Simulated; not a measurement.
# EuS (Fm-3m): notebook, part 2 of 2

The steps go on from the part before.

**5. Single point, HF, collinear spin, ferromagnetic start, 25.90 Å³/atom (volume scaled by 0.98)**

The input, input.yaml:

```yaml
crystal:
  lattice:
    - [0.0, 2.9585094648, 2.9585094648]
    - [2.9585094648, 0.0, 2.9585094648]
    - [2.9585094648, 2.9585094648, 0.0]
  atoms:
    - { symbol: Eu, position: [0.0, 0.0, 0.0], spin: 7.0 }
    - { symbol: S, position: [0.5, 0.5, 0.5] }
hamiltonian:
  xc: hf
  pseudopotentials: { kind: paw }
magnetization:
  spin_polarized: true
kpoints:
  mp_grid: { grid: [4, 4, 4] }
scf:
  occupations: { method: fermi_dirac, width: 0.05 }
output:
  forces: true
  stress: true
  eigenvalues: true
  write_density: true
  write_potential: true
  elf: true
  volumetric_format: npy
```

Started as:

```console
> dft run input.yaml --threads 2 --pin off --max-ram 5632MiB --backend cpu --events-out ev --progress --plain --runs-dir out
```

Run time: 24 s. Hardware: 2 threads of Arm Neoverse V2, shared host; peak memory 0.68 GiB.

It converged, with:

- Free energy: -9567.3195 eV
- Pressure: 11.1 GPa
- Band gap on the k mesh: 8.45 eV, indirect (least direct gap 9.25 eV)
- Net moment: 7.00 μB per cell
- Absolute moment: 7.12 μB per cell
- Site moments: Eu +6.99; S -0.06 μB

Caveat: the k mesh is coarse (spacing up to 0.46 Å⁻¹), so the values aren't converged, least of all with exact exchange; the magnetic or orbital state may not be the lowest; spin-orbit coupling is left out, which moves the levels of the heavy elements; a cell with one magnetic atom can't hold antiferromagnetic order, which such compounds often take; the PAW data sets come from PBE, with cores solved anew for the run's functional, which leaves a small shift of forces and pressure; the thresholds are loose for stress.

**6. Single point, HF, collinear spin, ferromagnetic start, 26.42 Å³/atom**

input.yaml, as its differences from that of step 5:

```diff
@@ -2,5 +2,5 @@
   lattice:
-    - [0.0, 2.9585094648, 2.9585094648]
-    - [2.9585094648, 0.0, 2.9585094648]
-    - [2.9585094648, 2.9585094648, 0.0]
+    - [0.0, 2.9785, 2.9785]
+    - [2.9785, 0.0, 2.9785]
+    - [2.9785, 2.9785, 0.0]
   atoms:
```

Potentials or basis: built-in PAW.

Started as:

```console
> dft run input.yaml --threads 2 --pin off --max-ram 5632MiB --backend cpu --events-out ev --progress --plain --runs-dir out
```

Run time: 26 s. Hardware: 2 threads of Arm Neoverse V2, shared host; peak memory 0.68 GiB.

It converged, with:

```
Free energy            : -9567.3866 eV
Pressure               : 9.3 GPa
Band gap on the k mesh : 8.54 eV, indirect (least direct gap 9.33 eV)
Net moment             : 7.00 μB per cell
Absolute moment        : 7.12 μB per cell
Site moments           : Eu +6.99; S -0.06 μB
```

Caveat: the k mesh is coarse (spacing up to 0.46 Å⁻¹), so the values aren't converged, least of all with exact exchange; the magnetic or orbital state may not be the lowest; spin-orbit coupling is left out, which moves the levels of the heavy elements; a cell with one magnetic atom can't hold antiferromagnetic order, which such compounds often take; the PAW data sets come from PBE, with cores solved anew for the run's functional, which leaves a small shift of forces and pressure; the thresholds are loose for stress.

**7. Single point, HF, collinear spin, ferromagnetic start, 26.95 Å³/atom (volume scaled by 1.02)**

input.yaml, as its differences from that of step 6:

```diff
@@ -2,5 +2,5 @@
   lattice:
-    - [0.0, 2.9785, 2.9785]
-    - [2.9785, 0.0, 2.9785]
-    - [2.9785, 2.9785, 0.0]
+    - [0.0, 2.9982257404, 2.9982257404]
+    - [2.9982257404, 0.0, 2.9982257404]
+    - [2.9982257404, 2.9982257404, 0.0]
   atoms:
@@ -21,5 +21 @@
   eigenvalues: true
-  write_density: true
-  write_potential: true
-  elf: true
-  volumetric_format: npy
```

Started as:

```console
> dft run input.yaml --threads 2 --pin off --max-ram 5632MiB --backend cpu --events-out ev --progress --plain --runs-dir out
```

It took 26 s on 2 threads of Arm Neoverse V2, shared host; peak memory 0.68 GiB.

The run converged. Its results:

- Free energy: -9567.4429 eV
- Pressure: 7.8 GPa
- Band gap on the k mesh: 8.61 eV, indirect (least direct gap 9.39 eV)
- Net moment: 7.00 μB per cell
- Absolute moment: 7.12 μB per cell
- Site moments: Eu +6.99; S -0.06 μB

Caveat: the k mesh is coarse (spacing up to 0.45 Å⁻¹), so the values aren't converged, least of all with exact exchange; the magnetic or orbital state may not be the lowest; spin-orbit coupling is left out, which moves the levels of the heavy elements; a cell with one magnetic atom can't hold antiferromagnetic order, which such compounds often take; the PAW data sets come from PBE, with cores solved anew for the run's functional, which leaves a small shift of forces and pressure; the thresholds are loose for stress.

**8. Single point, HF, collinear spin, ferromagnetic start, 27.48 Å³/atom (volume scaled by 1.04)**

input.yaml, as its differences from that of step 7:

```diff
@@ -2,5 +2,5 @@
   lattice:
-    - [0.0, 2.9982257404, 2.9982257404]
-    - [2.9982257404, 0.0, 2.9982257404]
-    - [2.9982257404, 2.9982257404, 0.0]
+    - [0.0, 3.0176952843, 3.0176952843]
+    - [3.0176952843, 0.0, 3.0176952843]
+    - [3.0176952843, 3.0176952843, 0.0]
   atoms:
```

Started as:

```console
> dft run input.yaml --threads 2 --pin off --max-ram 5632MiB --backend cpu --events-out ev --progress --plain --runs-dir out
```

It took 26 s on 2 threads of Arm Neoverse V2, shared host; peak memory 0.72 GiB.

The run converged. Its results:

* Free energy: -9567.4898 eV
* Pressure: 6.3 GPa
* Band gap on the k mesh: 8.68 eV, indirect (least direct gap 9.45 eV)
* Net moment: 7.00 μB per cell
* Absolute moment: 7.11 μB per cell
* Site moments: Eu +6.99; S -0.06 μB

Caveat: the k mesh is coarse (spacing up to 0.45 Å⁻¹), so the values aren't converged, least of all with exact exchange; the magnetic or orbital state may not be the lowest; spin-orbit coupling is left out, which moves the levels of the heavy elements; a cell with one magnetic atom can't hold antiferromagnetic order, which such compounds often take; the PAW data sets come from PBE, with cores solved anew for the run's functional, which leaves a small shift of forces and pressure; the thresholds are loose for stress.

**9. Single point, HF, collinear spin, ferromagnetic start, 28.01 Å³/atom (volume scaled by 1.06)**

input.yaml, as its differences from that of step 8:

```diff
@@ -2,5 +2,5 @@
   lattice:
-    - [0.0, 3.0176952843, 3.0176952843]
-    - [3.0176952843, 0.0, 3.0176952843]
-    - [3.0176952843, 3.0176952843, 0.0]
+    - [0.0, 3.0369167916, 3.0369167916]
+    - [3.0369167916, 0.0, 3.0369167916]
+    - [3.0369167916, 3.0369167916, 0.0]
   atoms:
```

Potentials or basis: built-in PAW.

Started as:

```console
> dft run input.yaml --threads 2 --pin off --max-ram 5632MiB --backend cpu --events-out ev --progress --plain --runs-dir out
```

It took 27 s on 2 threads of Arm Neoverse V2, shared host; peak memory 0.74 GiB.

The run converged. Its results:

| Item | Value |
| --- | --- |
| Free energy | -9567.5268 eV |
| Pressure | 5.0 GPa |
| Band gap on the k mesh | 8.74 eV, indirect (least direct gap 9.51 eV) |
| Net moment | 7.00 μB per cell |
| Absolute moment | 7.11 μB per cell |
| Site moments | Eu +6.99; S -0.06 μB |

Caveat: the k mesh is coarse (spacing up to 0.45 Å⁻¹), so the values aren't converged, least of all with exact exchange; the magnetic or orbital state may not be the lowest; spin-orbit coupling is left out, which moves the levels of the heavy elements; a cell with one magnetic atom can't hold antiferromagnetic order, which such compounds often take; the PAW data sets come from PBE, with cores solved anew for the run's functional, which leaves a small shift of forces and pressure; the thresholds are loose for stress.

**10. Equation of state, HF, collinear spin, ferromagnetic start**

This step only gathers the single runs of the series.

What came out:

```
Equilibrium volume : 30.58 Å³/atom (rough: see the caveat)
Bulk modulus       : 48 GPa (rough)
```

Energy against volume, from the lowest point:
```tsv
volume (Å³/atom)	energy (meV/atom)
24.838	189.45
25.367	143.28
25.895	103.64
26.424	70.08
26.952	41.92
27.481	18.49
28.009	0.00
```

Caveat: the k mesh is coarse (spacing up to 0.46 Å⁻¹), so the values aren't converged, least of all with exact exchange; the potentials were made for another functional, which shifts forces and pressure; the magnetic or orbital state may not be the lowest; the minimum lies near or beyond the end of the volumes run; spin-orbit coupling is left out, which moves the levels of the heavy elements.
